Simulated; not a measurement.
Input and command of a calculation (plane waves; scalar-relativistic PAW potentials unless the input names others):

```yaml
crystal:
  lattice:
    - [3.3823547037, -0.029114491, -0.0076617081]
    - [-0.029114491, 3.3354309978, 0.0028944231]
    - [-0.0109510619, 0.0041370678, 4.7555351314]
  atoms:
    - { symbol: Na, position: [0.4992687662, 0.4912222577, 0.5001520401] }
    - { symbol: Bi, position: [0.0007312338, 0.0087777423, -0.0001520401] }
basis:
  ecutwfc: 420
kpoints:
  mp_grid: { grid: [12, 12, 8] }
hamiltonian:
  xc: pbe
scf:
  occupations: { method: gaussian, width: 0.1 }
  max_iter: 1
output:
  forces: true
  eigenvalues: true
  stress: true
```

```bash
dft run input.yaml --threads 1 --pin off --max-ram 1331MiB --backend cpu --events-out ev --progress --plain --runs-dir out
```

Abridged log:
```
Pseudopotentials: kind: paw
Pseudopotential: Na, paw, valence charge 9, recommended cutoff 420 eV (normal)
Pseudopotential: Bi, paw, valence charge 15, recommended cutoff 420 eV (normal)
Functional definition: PBE
Crystal: 2 atoms, lattice volume = 53.646 Å³
Basis set: ecut = 420 eV, 1053 PW (Γ), exchange–correlation on 48×48×64 points (8 copies of the dense FFT grid, shifted against one another)
Bands: 16, of which v1, the nominal top of the filled ones, is band 12 counted from 1 (11 counted from 0)
Symmetry: 1 space group operations
Space group: P1 (ITA 1), of the structure as read, at distance tolerance 3.8e-5 Å
k-points: 580 of 1152 (time reversal used)
Initial density: superposition of atomic densities (neutral atoms: chi_scale 0, normalization atom), corrected by the library's trained network
Initial wavefunctions: pseudopotential atomic-orbital guess
Functional: x = pbe(κ = 0.804, μ = 0.21951497), c = pbe(β = 0.06672455)
SCF iter   1: F=—  HF=-13883.558289 eV  |F-HF|=—  |Δ(HF+E_count)|=         —  Δρ=3.05e-3  dr2=1.07e-2  ethr=1.77e-3  ⟨swp⟩=4.7  Hψ=98695  notcnv=0
```

Task: What is wrong with this input?

Result: The fault is too few SCF iterations (scf.max_iter: not typed → 1, the first being the value of the sound run). Setting it back cures it. The log, from which this was withheld above, says: «Error: did not converge after 1 iterations: dr2 = 1.07e-2 (threshold 1.00e-7), under the density mixer `msr1`, which `scf.mixing.algorithm: auto` chose by the deck's other keys (type `scf.mixing.algorithm: msr1` to keep it); raise `scf.max_iter`, which need not help a stalled SCF, or adjust the mixing (`scf.mixing`) or, under a smearing, its width (`scf.occupations.width` …» The run stopped without converging. A reference run from the same start on usual settings converged with pressure 2.70 GPa, largest force 0.058 eV/Å, no gap on the mesh.

Of two timed runs behind this (inputs of 2 atoms; 1 unconverged or failed), the shorter lasted 7.3 s of wall time and the longer 16 s, on one thread (processor not recorded). The program was a development build.
